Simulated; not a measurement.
## Mo2N: strain energy, fitted

Mo2N, I4_1/amd, a = 4.213 Å, c = 7.955 Å. The structure is a COD entry; whether it is the stable form wasn't checked. The program: PBEsol, PAW, 420 eV, Γ-centred 8×8×6 mesh on 12 atoms, Gaussian smearing 0.10 eV; no spin polarisation. Series: equal strain along all axes, cell held, atoms relaxed; x is the strain in per cent. y is the free energy over the unstrained cell, V0 = 11.769 Å³/atom.

| x (%) | y (meV/atom) |
| --- | --- |
| -4.5 | 253.60 |
| -3.0 | 106.76 |
| -1.5 | 25.26 |
| 0.0 | 0.00 |
| 1.5 | ? |
| 3.0 | 85.71 |
| 4.5 | 181.77 |

Problem. Fit y = c2 x² + c3 x³ to the other rows, turn c2 into a modulus, and predict the missing energy.

Solution. Least squares on the rows shown. y = 10.740 x² − 0.39374 x³. In eV per unit strain² c2 is 107.4; the stiffness is B for this strain (E = 9/2 B V0 ε², shape held): 2 × 107.4 × 160.2 / (9 × 11.769) = 325 GPa. At x = 1.5 the fit asked for gives 22.84 meV/atom. The run gave 22.70 meV/atom, so the fit is 0.14 meV/atom too high, within the rms miss on the fitted rows (0.32 meV/atom).

Wall time of the runs with 12 atoms in the input, where recorded: PBEsol single point, 54 s; PBEsol relaxation (6 runs), 2.4 to 3.1 min each. They ran on one thread of Arm Neoverse V1. Each time covers all that its run computed. The hosts were shared, so the times are rough. The program was a development build.
